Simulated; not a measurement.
Crystal: Co.

```
Co
1.0
     2.47056    0.00000    0.00000
    -1.23528    2.13957    0.00000
     0.00000    0.00000    8.08823
Co
4
Direct
  0.66667 0.33333 0.75000
  0.00000 0.00000 0.50000
  0.33333 0.66667 0.25000
  0.00000 0.00000 0.00000
```

Base run:

| Property | Result |
| --- | --- |
| Program | unnamed code |
| Functional | PBE |
| Potentials or basis | built-in PAW |
| Cutoff | 420 eV (not typed: the program's choice for these potentials) |
| k mesh | 10 × 10 × 3 |
| Occupations | fermi-dirac, width 0.05 eV |
| Spin | collinear spin, ferromagnetic start |
| Starting moments | [3.0, 3.0, 3.0, 3.0] μB |
| Fixed moment | 12 μB |

Its results: pressure 50.2 GPa; site moments Co +2.80, +2.78 μB.

Task: The run is repeated on the same cell with these changes: fixed moment from 12 μB to 16 μB; moments at the start from [3.0, 3.0, 3.0, 3.0] to [4.0, 4.0, 4.0, 4.0]. What comes out?

Result: Pressure 117.3 GPa; site moments Co +3.53 μB.

Caveats: the pressure on the cell as given is tens of GPa; the total moment is fixed, so each spin has its own Fermi level; the thresholds are loose for stress.

Time and hardware: of two timed runs behind this (PBE single point; inputs of 4 atoms), the shorter took 4.7 s of wall time and the longer 5.3 s, on 2 threads of Arm Neoverse V1. The hosts were shared, and the program was a development build.
